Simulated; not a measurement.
TiPd (Pm-3m): electronic heat capacity and spin susceptibility from the density of states

Computed with DFT PBEsol, scalar-relativistic, plane waves, PAW.

Settings: cutoff 420 eV, Γ-centred mesh 14×14×14 on the computed 2-atom cell, Gaussian smearing of 0.10 eV; no spin polarisation.

Relaxed cell: Pm-3m, a = 3.132 Å, b = 3.132 Å, c = 3.132 Å, α = 90.00°, β = 90.00°, γ = 90.00°, 2 atoms in the primitive cell. Whether it is the stable form of this composition wasn't checked.

The density of states at the Fermi level is 3.113 states/eV in the cell of 2 atoms (1 formula unit; both spins, tetrahedra on a 21×21×21 mesh).

What Sommerfeld coefficient and Pauli susceptibility does this give?

Per formula unit N(E_F) = 3.113 states/eV. γ = (π²/3) k_B² N(E_F) N_A = 2.357 mJ/(mol K²) per state/eV, so γ = 7.3 mJ/(mol K²), a mole of formula units. χ_P = μ_B² N(E_F) N_A = 3.23×10⁻⁵ emu/mol per state/eV gives 10.1×10⁻⁵ emu/mol. This is the bare band result: a measured γ of the same phase is as a rule larger by a factor 1 + λ from phonons and spin fluctuations, the spin part of χ is larger by the Stoner factor, and a measured χ also holds orbital and core terms. N(E_F) at one energy is sensitive to the mesh where the density of states has sharp peaks.

Cost: a run of the PBEsol single point behind this (2 atoms in its input) took 16 s (wall time) on one thread of Intel Xeon 6975P-C (Granite Rapids), with a peak memory of 0.43 GiB. The command was `dft run input.yaml --threads 1 --pin off --max-ram 2560MiB --backend cpu --events-out ev --progress --plain --runs-dir out`. The host was shared, and the program was a development build.
